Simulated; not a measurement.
A plane-wave DFT run (scalar-relativistic PAW potentials unless the input names others): input and command.

```yaml
crystal:
  lattice:
    - [3.8399861016, 0.0, 0.0]
    - [-1.9199930508, 3.3255255142, 0.0]
    - [0.0, 0.0, 6.6848662]
  atoms:
    - { symbol: Mg, position: [0.0, 0.0, 0.0112730438] }
    - { symbol: Br, position: [0.3333333333, 0.6666666667, 0.2508817259] }
    - { symbol: Br, position: [0.6666666667, 0.3333333333, 0.7378452303] }
basis:
  ecutwfc: 420
kpoints:
  mp_grid: { grid: [9, 9, 4] }
hamiltonian:
  xc: pbe
  hubbard: { sites: [{ species: Mg, l: f, u_eff: 30.0 }] }
scf:
  occupations: { method: gaussian, width: 0.02 }
  max_iter: 80
output:
  forces: true
  eigenvalues: true
  stress: true
```

```bash
dft run input.yaml --threads 1 --pin off --max-ram 1331MiB --backend cpu --events-out ev --progress --plain --runs-dir out
```

Q: What is wrong with this input?

A: The program refuses it, because of a U on a shell that isn't there (hamiltonian.hubbard: not typed → {"sites": [{"species": "Mg", "l": "f", "u_eff": 30.0}]}). Without that key it is accepted.

Abridged log:
```
Error: inconsistent input (hamiltonian.hubbard.sites[].l, hamiltonian.hubbard.sites[].shell): the file of Mg doesn't list 4f, and it can't be added: PBE doesn't bind the shell 4f of the free atom, whose level lies at +1.07 eV. Type an atom or ion with it (hamiltonian.pseudopotentials.projection_atoms), take another file or name another shell
```